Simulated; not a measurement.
A plane-wave DFT run (scalar-relativistic PAW potentials unless the input names others): input and command.

```yaml
crystal:
  lattice:
    - [2.0486772245, 1.1828043471, 6.6894956541]
    - [-2.0486772245, 1.1828043471, 6.6894956541]
    - [0.0, -2.3656086941, 6.6894956541]
  atoms:
    - { symbol: Al, position: [0.9997345872, 0.9997345872, 0.9997345872] }
    - { symbol: Ga, position: [0.5001661657, 0.5001661657, 0.5001661657] }
    - { symbol: As, position: [0.124638629, 0.124638629, 0.124638629] }
    - { symbol: As, position: [0.6254616181, 0.6254616181, 0.6254616181] }
basis:
  ecutwfc: 420
kpoints:
  mp_grid: { grid: [12, 12, 12] }
hamiltonian:
  xc: pbe
  pseudopotentials: { kind: nc }
scf:
  occupations: { method: gaussian, width: 0.02 }
  max_iter: 80
output:
  forces: true
  eigenvalues: true
  stress: true
magnetization:
  spin_polarized: true
  spin_orbit: true
```

```bash
dft run input.yaml --threads 1 --pin off --max-ram 2560MiB --backend cpu --events-out ev --progress --plain --runs-dir out
```

**Question.** What will the program do with this input?

**Answer.** The program refuses it, because of spin-orbit coupling on scalar files and without noncollinear: true (magnetization: not typed → {"spin_polarized": true, "spin_orbit": true}; hamiltonian.pseudopotentials: not typed → {"kind": "nc"}). Without those keys it is accepted.

Abridged log:
```
Error: 2 input errors — fix all and re-run
  1. inconsistent input (magnetization.spin_orbit, magnetization.noncollinear): true requires noncollinear: true — spin–orbit coupling acts on 2-spinor wavefunctions; set both flags
  2. inconsistent input (magnetization.spin_orbit, hamiltonian.pseudopotentials.kind): true requires a fully-relativistic hamiltonian.pseudopotentials.kind (nc_fr or paw_fr), or kind: all_electron without datasets and paw, which then solves Dirac's equation on LAPW. paw_fr resolves this project's PAW files (source: dft) by j as it reads them
```